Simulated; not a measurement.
**SrCd$_{2}$Sb$_{2}$: eigenvalues along the path**

```yaml
crystal:
  lattice:
    - [4.70900, 0.00000, 0.00000]
    - [-2.35450, 4.07811, 0.00000]
    - [0.00000, 0.00000, 7.82200]
  atoms:
    - { symbol: Sr, position: [0.00000, 0.00000, 0.00000] }
    - { symbol: Cd, position: [0.33333, 0.66667, 0.63080] }
    - { symbol: Cd, position: [0.66667, 0.33333, 0.36920] }
    - { symbol: Sb, position: [0.33333, 0.66667, 0.25080] }
    - { symbol: Sb, position: [0.66667, 0.33333, 0.74920] }
```

Atoms are numbered in the order listed.

The cell is COD entry 7221362, as deposited and not checked against the literature; nothing was relaxed.

Spin–orbit coupling is left out, though it moves levels of the heavy atoms by tenths of an eV or more.

Method: DFT, PBE, all-electron LAPW, scalar-relativistic.

The runs use a Γ-centred 9×9×5 k mesh, Fermi–Dirac smearing of 0.03 eV, basis error target 1 meV/atom, no spin polarisation.

Path points, in fractions of the reciprocal vectors: Γ (0.000, 0.000, 0.000), M (0.500, 0.000, 0.000), K (0.333, 0.333, 0.000), A (0.000, 0.000, 0.500), L (0.500, 0.000, 0.500), H (0.333, 0.333, 0.500). Levels in eV from the valence-band top; bands 37 to 67, counted from the lowest band of the run. The gap is 0.05 eV, indirect from Γ to the line Γ–A (0, 0, 0.5) (so small a gap may close at points that the mesh and path miss).

```
# k(1/Å) point b37 b38 b39 b40 b41 b42 b43 b44 b45 b46 b47 b48 b49 b50 b51 b52 b53 b54 b55 b56 b57 b58 b59 b60 b61 b62 b63 b64 b65 b66 b67
0.000 Γ -17.93 -17.85 -17.85 -10.35 -10.00 -9.12 -9.12 -9.09 -9.09 -8.89 -8.89 -8.80 -8.67 -8.67 -8.27 -4.74 -1.28 -1.28 -0.27 0.00 0.00 0.23 0.62 1.88 2.27 2.27 3.18 3.18 3.68 3.68 4.91
0.096 - -17.93 -17.85 -17.85 -10.33 -10.00 -9.11 -9.11 -9.09 -9.09 -8.89 -8.89 -8.80 -8.68 -8.67 -8.25 -4.70 -1.63 -1.32 -0.50 -0.14 -0.09 0.33 0.97 1.97 2.40 2.46 3.01 3.08 3.66 3.91 5.17
0.193 - -17.93 -17.86 -17.85 -10.28 -9.99 -9.11 -9.09 -9.08 -9.06 -8.90 -8.89 -8.80 -8.70 -8.68 -8.20 -4.59 -2.23 -1.41 -1.22 -0.32 -0.29 0.78 1.28 2.12 2.71 2.79 2.97 3.00 3.71 4.37 5.41
0.289 - -17.92 -17.87 -17.85 -10.21 -9.99 -9.09 -9.08 -9.06 -9.01 -8.89 -8.89 -8.80 -8.72 -8.68 -8.12 -4.43 -2.87 -1.90 -1.54 -0.60 -0.59 1.10 1.46 2.31 2.81 2.92 3.24 3.45 4.00 4.93 5.25
0.385 - -17.92 -17.89 -17.86 -10.13 -9.98 -9.08 -9.06 -9.05 -8.96 -8.89 -8.85 -8.80 -8.75 -8.68 -8.04 -4.24 -3.49 -2.47 -1.70 -0.94 -0.84 1.02 1.68 2.52 2.97 3.05 3.70 3.90 4.18 5.35 5.42
0.481 - -17.92 -17.91 -17.86 -10.06 -9.97 -9.06 -9.04 -9.02 -8.94 -8.90 -8.82 -8.81 -8.68 -8.66 -7.96 -4.11 -4.01 -2.86 -1.84 -1.29 -1.05 0.83 1.87 2.61 3.15 3.27 4.11 4.13 4.57 5.25 5.42
0.578 - -17.92 -17.91 -17.86 -10.02 -9.96 -9.05 -9.02 -9.00 -8.93 -8.91 -8.84 -8.83 -8.69 -8.47 -7.92 -4.51 -4.05 -2.96 -1.97 -1.63 -1.21 0.65 2.01 2.51 3.38 3.55 4.13 4.45 4.92 5.14 5.29
0.674 - -17.93 -17.91 -17.86 -10.01 -9.94 -9.05 -9.00 -8.97 -8.92 -8.92 -8.87 -8.84 -8.69 -8.26 -7.94 -4.82 -4.14 -2.83 -2.05 -1.93 -1.31 0.53 2.10 2.37 3.70 3.89 4.16 4.53 4.56 4.91 5.55
0.770 M -17.93 -17.91 -17.87 -10.01 -9.93 -9.05 -8.99 -8.96 -8.93 -8.91 -8.88 -8.84 -8.69 -8.12 -8.00 -4.92 -4.19 -2.71 -2.08 -2.08 -1.34 0.49 2.14 2.30 3.94 4.21 4.23 4.27 4.30 4.89 5.62
0.826 - -17.93 -17.91 -17.87 -10.01 -9.93 -9.05 -8.99 -8.96 -8.93 -8.91 -8.88 -8.84 -8.69 -8.12 -7.99 -4.91 -4.20 -2.70 -2.17 -2.07 -1.36 0.60 2.16 2.31 3.83 4.03 4.24 4.34 4.46 4.89 5.68
0.882 - -17.93 -17.91 -17.87 -10.00 -9.94 -9.05 -8.99 -8.95 -8.94 -8.91 -8.88 -8.84 -8.69 -8.11 -7.98 -4.89 -4.22 -2.68 -2.39 -2.06 -1.43 0.88 2.20 2.31 3.52 4.06 4.24 4.34 4.57 4.93 5.87
0.937 - -17.93 -17.90 -17.87 -9.99 -9.94 -9.05 -8.98 -8.95 -8.94 -8.91 -8.88 -8.84 -8.70 -8.09 -7.96 -4.84 -4.26 -2.67 -2.63 -2.05 -1.52 1.26 2.26 2.32 3.22 4.15 4.23 4.36 4.57 5.06 6.12
0.993 - -17.93 -17.90 -17.88 -9.99 -9.94 -9.06 -8.98 -8.96 -8.93 -8.91 -8.87 -8.84 -8.70 -8.07 -7.93 -4.78 -4.31 -2.96 -2.57 -2.05 -1.63 1.68 2.30 2.32 2.97 4.10 4.22 4.54 4.54 5.25 6.35
1.048 - -17.92 -17.90 -17.89 -9.98 -9.94 -9.06 -8.98 -8.96 -8.92 -8.91 -8.87 -8.85 -8.71 -8.04 -7.91 -4.71 -4.36 -3.23 -2.50 -2.05 -1.73 2.07 2.28 2.34 2.85 3.94 4.15 4.68 4.81 5.46 6.44
1.104 - -17.92 -17.90 -17.89 -9.97 -9.95 -9.06 -8.98 -8.95 -8.91 -8.91 -8.86 -8.85 -8.72 -8.01 -7.90 -4.63 -4.42 -3.45 -2.41 -2.08 -1.81 2.18 2.35 2.36 2.94 3.79 3.99 4.96 5.15 5.66 6.27
1.160 - -17.91 -17.90 -17.90 -9.96 -9.95 -9.06 -8.98 -8.94 -8.92 -8.91 -8.86 -8.85 -8.72 -7.97 -7.90 -4.57 -4.48 -3.59 -2.31 -2.13 -1.88 2.11 2.38 2.42 3.21 3.63 3.82 5.32 5.51 5.75 6.04
1.215 K -17.91 -17.91 -17.90 -9.96 -9.96 -9.06 -8.99 -8.93 -8.93 -8.90 -8.85 -8.85 -8.72 -7.93 -7.93 -4.52 -4.52 -3.64 -2.21 -2.21 -1.90 2.08 2.41 2.41 3.47 3.47 3.72 5.64 5.64 5.81 5.81
1.326 - -17.91 -17.90 -17.89 -9.96 -9.96 -9.06 -8.98 -8.96 -8.91 -8.91 -8.87 -8.84 -8.72 -8.06 -7.87 -4.55 -4.45 -3.49 -2.45 -2.06 -1.78 2.18 2.29 2.50 3.15 3.36 4.12 5.19 5.20 5.45 5.96
1.438 - -17.92 -17.91 -17.88 -9.97 -9.97 -9.06 -8.99 -8.98 -8.94 -8.88 -8.87 -8.83 -8.71 -8.27 -7.85 -4.43 -4.29 -3.19 -2.68 -1.93 -1.48 1.99 2.57 2.58 2.88 3.15 4.25 4.73 4.74 5.24 5.87
1.549 - -17.91 -17.91 -17.87 -10.02 -9.97 -9.06 -9.01 -8.98 -8.97 -8.89 -8.84 -8.82 -8.70 -8.51 -7.89 -4.13 -4.10 -3.06 -2.54 -1.72 -1.14 1.73 2.41 2.81 2.82 3.07 3.79 4.34 4.65 5.27 5.38
1.660 - -17.92 -17.90 -17.86 -10.08 -9.98 -9.07 -9.04 -9.02 -8.96 -8.90 -8.83 -8.80 -8.71 -8.69 -7.98 -4.14 -3.68 -2.79 -2.13 -1.42 -0.79 1.54 2.07 2.56 2.79 3.05 3.78 4.05 4.44 4.88 5.28
1.771 - -17.92 -17.88 -17.86 -10.17 -9.98 -9.08 -9.07 -9.05 -8.98 -8.90 -8.87 -8.80 -8.74 -8.68 -8.08 -4.34 -3.09 -2.20 -1.74 -1.03 -0.46 1.43 1.60 2.32 2.73 2.77 3.60 3.87 4.02 4.73 5.39
1.882 - -17.93 -17.86 -17.85 -10.26 -9.99 -9.10 -9.09 -9.07 -9.05 -8.90 -8.89 -8.80 -8.71 -8.68 -8.18 -4.55 -2.41 -1.51 -1.40 -0.58 -0.21 1.01 1.31 2.15 2.71 2.75 3.08 3.23 3.76 4.44 5.56
1.993 - -17.93 -17.85 -17.85 -10.32 -10.00 -9.11 -9.11 -9.09 -9.09 -8.89 -8.89 -8.80 -8.68 -8.68 -8.25 -4.69 -1.71 -1.33 -0.60 -0.19 -0.09 0.40 1.02 1.99 2.48 2.49 3.01 3.01 3.68 3.95 5.24
2.105 Γ -17.93 -17.85 -17.85 -10.35 -10.00 -9.12 -9.12 -9.09 -9.09 -8.89 -8.89 -8.80 -8.67 -8.67 -8.27 -4.74 -1.28 -1.28 -0.27 0.00 0.00 0.23 0.62 1.88 2.27 2.27 3.18 3.18 3.68 3.68 4.91
2.155 - -17.93 -17.85 -17.85 -10.34 -10.00 -9.12 -9.12 -9.09 -9.09 -8.89 -8.89 -8.80 -8.67 -8.67 -8.28 -4.71 -1.28 -1.28 -0.35 -0.02 -0.02 0.14 0.78 1.90 2.28 2.28 3.16 3.16 3.72 3.72 4.78
2.205 - -17.93 -17.85 -17.85 -10.33 -10.00 -9.12 -9.12 -9.09 -9.09 -8.89 -8.89 -8.80 -8.67 -8.67 -8.32 -4.62 -1.25 -1.25 -0.59 -0.08 -0.08 0.07 1.04 1.97 2.32 2.32 3.15 3.15 3.82 3.82 4.57
2.255 - -17.93 -17.85 -17.85 -10.31 -10.01 -9.12 -9.12 -9.09 -9.09 -8.88 -8.88 -8.80 -8.68 -8.68 -8.38 -4.49 -1.21 -1.21 -0.90 -0.17 -0.17 0.05 1.23 2.13 2.35 2.35 3.16 3.16 3.94 3.94 4.38
2.305 - -17.93 -17.85 -17.85 -10.28 -10.02 -9.12 -9.12 -9.09 -9.09 -8.88 -8.88 -8.80 -8.68 -8.68 -8.44 -4.32 -1.22 -1.15 -1.15 -0.28 -0.28 0.06 1.33 2.37 2.37 2.40 3.23 3.23 4.06 4.06 4.22
2.356 - -17.93 -17.85 -17.85 -10.24 -10.03 -9.12 -9.12 -9.09 -9.09 -8.88 -8.88 -8.80 -8.68 -8.68 -8.51 -4.13 -1.53 -1.08 -1.08 -0.40 -0.40 0.07 1.36 2.36 2.36 2.73 3.34 3.34 4.12 4.16 4.16
2.406 - -17.93 -17.85 -17.85 -10.21 -10.05 -9.12 -9.12 -9.09 -9.09 -8.88 -8.88 -8.79 -8.68 -8.68 -8.56 -3.94 -1.80 -1.00 -1.00 -0.52 -0.52 0.08 1.36 2.35 2.35 3.07 3.48 3.48 4.07 4.20 4.20
2.456 - -17.93 -17.85 -17.85 -10.18 -10.06 -9.12 -9.12 -9.09 -9.09 -8.88 -8.88 -8.79 -8.68 -8.68 -8.60 -3.79 -2.00 -0.90 -0.90 -0.63 -0.63 0.09 1.35 2.34 2.34 3.35 3.61 3.61 4.08 4.20 4.20
2.506 A -17.93 -17.85 -17.85 -10.16 -10.07 -9.12 -9.12 -9.09 -9.09 -8.88 -8.88 -8.79 -8.68 -8.68 -8.61 -3.73 -2.07 -0.84 -0.84 -0.70 -0.70 0.10 1.35 2.34 2.34 3.46 3.67 3.67 4.13 4.18 4.18
2.603 - -17.93 -17.85 -17.85 -10.16 -10.07 -9.12 -9.11 -9.09 -9.09 -8.89 -8.88 -8.79 -8.68 -8.68 -8.58 -3.74 -2.06 -1.21 -0.95 -0.93 -0.71 0.53 1.46 2.43 2.46 3.13 3.55 3.59 3.84 4.36 4.56
2.699 - -17.93 -17.86 -17.85 -10.13 -10.05 -9.11 -9.09 -9.08 -9.05 -8.90 -8.89 -8.79 -8.70 -8.68 -8.51 -3.78 -2.19 -1.74 -1.26 -1.14 -0.75 0.98 1.79 2.46 2.76 2.79 3.41 3.51 3.59 4.68 4.72
2.795 - -17.92 -17.87 -17.85 -10.09 -10.02 -9.09 -9.08 -9.06 -8.99 -8.90 -8.89 -8.79 -8.71 -8.68 -8.40 -3.86 -2.80 -1.73 -1.61 -1.41 -0.81 1.15 1.85 2.26 3.08 3.09 3.15 3.32 3.88 4.88 4.98
2.891 - -17.92 -17.89 -17.86 -10.05 -10.00 -9.08 -9.07 -9.05 -8.96 -8.89 -8.85 -8.80 -8.71 -8.68 -8.26 -4.00 -3.45 -1.92 -1.67 -1.59 -0.89 1.19 1.52 2.19 2.61 3.30 3.54 3.57 4.52 5.23 5.30
2.988 - -17.92 -17.91 -17.86 -10.02 -9.98 -9.06 -9.05 -9.02 -8.94 -8.90 -8.83 -8.81 -8.68 -8.60 -8.12 -4.22 -4.01 -2.13 -1.91 -1.42 -0.96 1.17 1.32 1.90 2.27 3.32 3.86 4.04 5.15 5.61 5.73
3.084 - -17.92 -17.91 -17.86 -9.99 -9.97 -9.06 -9.02 -9.00 -8.93 -8.91 -8.85 -8.83 -8.69 -8.41 -8.01 -4.49 -4.42 -2.26 -2.09 -1.25 -1.03 1.11 1.28 1.56 2.06 3.34 4.12 4.36 5.15 6.25 6.26
3.180 - -17.93 -17.91 -17.86 -9.98 -9.96 -9.05 -9.00 -8.97 -8.92 -8.92 -8.88 -8.84 -8.69 -8.24 -7.96 -4.73 -4.66 -2.33 -2.20 -1.12 -1.07 1.03 1.31 1.36 1.91 3.35 4.33 4.39 5.32 6.36 6.49
3.277 L -17.93 -17.91 -17.87 -9.97 -9.96 -9.05 -8.99 -8.96 -8.93 -8.92 -8.89 -8.85 -8.69 -8.15 -7.96 -4.81 -4.76 -2.35 -2.23 -1.09 -1.07 0.98 1.27 1.38 1.84 3.35 4.33 4.42 5.58 6.04 6.42
3.332 - -17.93 -17.91 -17.87 -9.97 -9.96 -9.05 -8.99 -8.95 -8.93 -8.92 -8.88 -8.85 -8.69 -8.14 -7.96 -4.80 -4.75 -2.34 -2.28 -1.16 -1.08 1.00 1.33 1.47 1.84 3.39 4.29 4.41 5.56 6.00 6.36
3.388 - -17.93 -17.91 -17.87 -9.97 -9.96 -9.05 -8.98 -8.95 -8.94 -8.92 -8.88 -8.85 -8.69 -8.13 -7.95 -4.79 -4.74 -2.41 -2.32 -1.35 -1.12 1.05 1.48 1.74 1.85 3.51 4.18 4.38 5.52 5.89 6.19
3.443 - -17.93 -17.90 -17.87 -9.97 -9.95 -9.05 -8.98 -8.95 -8.94 -8.92 -8.88 -8.85 -8.70 -8.12 -7.93 -4.77 -4.71 -2.58 -2.31 -1.58 -1.18 1.12 1.60 2.00 2.10 3.70 4.02 4.34 5.43 5.74 5.96
3.499 - -17.93 -17.90 -17.88 -9.96 -9.95 -9.05 -8.98 -8.96 -8.93 -8.91 -8.87 -8.85 -8.71 -8.09 -7.91 -4.75 -4.69 -2.77 -2.32 -1.76 -1.26 1.20 1.60 2.31 2.52 3.83 3.92 4.28 5.29 5.61 5.72
3.555 - -17.92 -17.90 -17.89 -9.96 -9.95 -9.06 -8.98 -8.96 -8.92 -8.91 -8.87 -8.85 -8.72 -8.06 -7.90 -4.73 -4.66 -2.94 -2.40 -1.84 -1.36 1.30 1.58 2.69 2.93 3.65 4.06 4.28 5.08 5.50 5.52
3.610 - -17.92 -17.90 -17.89 -9.95 -9.95 -9.06 -8.98 -8.95 -8.92 -8.91 -8.87 -8.85 -8.72 -8.02 -7.90 -4.70 -4.65 -3.08 -2.52 -1.82 -1.46 1.40 1.55 3.08 3.23 3.57 4.01 4.44 4.86 5.30 5.56
3.666 - -17.91 -17.90 -17.90 -9.95 -9.95 -9.06 -8.98 -8.94 -8.92 -8.91 -8.86 -8.85 -8.73 -7.98 -7.91 -4.69 -4.65 -3.16 -2.61 -1.75 -1.56 1.47 1.53 3.24 3.44 3.68 3.89 4.56 4.72 5.10 5.76
3.721 H -17.91 -17.91 -17.90 -9.95 -9.95 -9.06 -8.99 -8.93 -8.93 -8.91 -8.86 -8.86 -8.73 -7.94 -7.94 -4.67 -4.67 -3.19 -2.64 -1.66 -1.66 1.51 1.51 3.22 3.68 3.68 3.81 4.65 4.65 4.99 6.04
3.833 - -17.91 -17.90 -17.89 -9.95 -9.95 -9.06 -8.98 -8.96 -8.92 -8.91 -8.87 -8.85 -8.73 -8.05 -7.88 -4.69 -4.61 -3.09 -2.52 -1.83 -1.48 1.45 1.51 3.18 3.52 3.54 3.85 4.24 4.98 5.16 5.71
3.944 - -17.92 -17.91 -17.88 -9.96 -9.96 -9.06 -8.99 -8.97 -8.94 -8.89 -8.87 -8.84 -8.71 -8.24 -7.91 -4.58 -4.48 -2.82 -2.21 -1.94 -1.37 1.34 1.55 2.88 3.38 3.46 3.62 4.21 4.80 5.14 5.66
4.055 - -17.91 -17.91 -17.87 -9.99 -9.97 -9.06 -9.02 -8.98 -8.96 -8.90 -8.84 -8.82 -8.70 -8.45 -8.01 -4.29 -4.26 -2.45 -1.98 -1.81 -1.39 1.29 1.67 2.69 3.04 3.17 3.46 4.34 4.51 5.09 5.47
4.166 - -17.92 -17.90 -17.86 -10.03 -9.99 -9.07 -9.05 -9.02 -8.96 -8.91 -8.83 -8.79 -8.69 -8.65 -8.17 -4.08 -3.75 -2.01 -1.91 -1.52 -1.41 1.32 1.88 2.52 2.77 2.90 3.55 3.91 4.28 4.88 5.69
4.277 - -17.92 -17.88 -17.86 -10.07 -10.01 -9.08 -9.08 -9.05 -8.97 -8.91 -8.86 -8.79 -8.72 -8.68 -8.33 -3.90 -3.08 -1.72 -1.68 -1.54 -1.10 1.36 2.18 2.32 2.33 3.14 3.43 3.74 3.87 4.54 5.07
4.389 - -17.93 -17.86 -17.85 -10.12 -10.04 -9.10 -9.09 -9.08 -9.04 -8.91 -8.88 -8.79 -8.70 -8.68 -8.48 -3.79 -2.34 -1.78 -1.41 -1.09 -0.92 1.17 1.86 2.49 2.53 3.03 3.19 3.45 4.02 4.32 4.71
4.500 - -17.93 -17.85 -17.85 -10.15 -10.06 -9.11 -9.10 -9.09 -9.09 -8.89 -8.88 -8.79 -8.68 -8.68 -8.57 -3.75 -2.06 -1.31 -1.05 -0.84 -0.78 0.63 1.49 2.45 2.51 3.06 3.42 3.61 3.94 4.27 4.64
4.611 A -17.93 -17.85 -17.85 -10.16 -10.07 -9.12 -9.12 -9.09 -9.09 -8.88 -8.88 -8.79 -8.68 -8.68 -8.61 -3.73 -2.07 -0.84 -0.84 -0.70 -0.70 0.10 1.35 2.34 2.34 3.46 3.67 3.67 4.13 4.18 4.18
```

The run behind this (5 atoms in its input) took 95 s of wall time on 2 threads (processor not recorded). The program was a development build.
